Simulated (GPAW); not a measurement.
Fe3Ge:

```xyz
4
Lattice="3.6605 0.0000 0.0000 0.0000 3.6605 0.0000 0.0000 0.0000 3.6605" Properties=species:S:1:pos:R:3 pbc="T T T"
Ge    0.0000    0.0000    0.0000
Fe    1.8303    0.0000    1.8303
Fe    1.8303    1.8303    0.0000
Fe    0.0000    1.8303    1.8303
```

The cell comes from a database or a generator and needn't be the stable form of this composition.

- Program: GPAW 26.7.0
- Task: relaxation of cell and atoms
- Functional: PBEsol
- Dispersion: D3(BJ)+ATM
- Potentials or basis: PAW data sets generated in the run's folder for this functional
- Cutoff: 600 eV
- Basis: pw
- k mesh: 7 × 7 × 7
- Occupations: fermi-dirac, width 0.05 eV
- Spin: collinear spin, ferromagnetic start
- Starting moments: [0.0, 3.0, 3.0, 3.0] μB

At the start: pressure -13.6 GPa; volume 12.26 Å³/atom.

Q: How do energy, volume and symmetry change on relaxing?

A: Over 4 steps the energy falls by 38.8 meV/atom and the volume is 11.41 Å³/atom (-7.0 %); space group Pm-3m (No. 221, to 0.05 Å); moment 6.19 μB per cell.

The path:
```tsv
step	energy change (eV)	largest force (eV/Å)	pressure (GPa)	volume (Å³)
1	0.0000	0.0000	-13.62	49.05
2	-0.0432	0.0000	-11.88	48.50
3	-0.1525	0.0000	1.85	45.22
4	-0.1552	0.0000	-0.12	45.63
```

Final structure:
```
Ge Fe
1.0
     3.57332    0.00000    0.00000
     0.00000    3.57332    0.00000
     0.00000    0.00000    3.57332
Ge Fe
1 3
Direct
  0.00000 0.00000 0.00000
  0.50000 0.00000 0.50000
  0.50000 0.50000 0.00000
  0.00000 0.50000 0.50000
```

Caveat: each step starts from the last one's moments, so a moment once lost doesn't come back; the real-space grid changes only in steps as the cell moves; pairwise dispersion overbinds metals, which lowers pressure and volume.

Run time: the GPAW run behind this (4 atoms in its input) took 3.8 min on one thread of AMD EPYC 7R43 (Zen 3). The host was shared with other jobs.
